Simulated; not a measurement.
## Calculated 17O NMR of the central transition for Ba₂MgB₆O₁₂

Cell: a computed structure from the Materials Project (it need not be an observed phase), atoms as given.

Space group R-3:H (No. 148); a = 7.1494, c = 17.0625 Å, γ = 120.00°.

```csv
site,Wyckoff,site symmetry,x,y,z
Ba,6c,3.,0.0000,0.0000,0.7910
Mg,3a,-3.,0.0000,0.0000,0.0000
B,18f,1,0.2239,0.1673,0.4115
O10,18f,1,0.6737,0.1020,0.4125
O16,18f,1,0.0539,0.2151,0.4116
```

One atom of each set is listed; the run and its k-mesh use a cell of 21 atoms with edges of 7.03, 7.03, 7.03 Å.

Level of theory: DFT, PBE, plane waves and PAW, scalar-relativistic, 420 eV cutoff, Γ-centred 4×4×4 k-points, Fermi–Dirac smearing 0.02 eV.

17O has I = 5/2 and Q = -25.58 mb (Pyykkö 2018); at 9.4 T its Larmor frequency is ν₀ = 54.3 MHz. Only the quadrupole interaction is simulated: positions count from each site's isotropic chemical shift, and shift anisotropy, dipolar and J coupling are left out.

Problem. What does the 17O spectrum (static powder) show for each site?

Solution. 

| site | first shell | C_Q (MHz) | η | P_Q (MHz) | δ_QIS (ppm) | breadth (kHz) |
| --- | --- | --- | --- | --- | --- | --- |
| O10 | 1 B at 1.33 Å, 1 Mg at 2.15 Å, angle 122°; also 2 Ba at 2.78–2.94 Å | 3.88 | 0.34 | 3.95 | -31.8 | 11.3 |
| O16 | 2 B at 1.41–1.42 Å, angle 124°; also 1 Ba at 2.93 Å | -4.88 | 0.44 | 5.03 | -51.6 | 19.1 |

δ_QIS = −(ν_Q²/30ν₀²)[I(I+1) − 3/4](1 + η²/3) × 10⁶ ppm with ν_Q = 3|C_Q|/[2I(2I−1)]; it falls as 1/B₀² in ppm, and the breadth as 1/B₀ in kHz.

At O16 V_zz runs parallel to the line that joins its two neighbours (within 2°).

The run behind this (21 atoms in its input) took 35 s of wall time on one thread of Arm Neoverse V1. Command: `dft run input.yaml --threads 1 --pin off --max-ram 2560MiB --backend cpu --events-out ev --progress --plain --runs-dir out`. The host was shared, so the time is rough. The program was a development build.
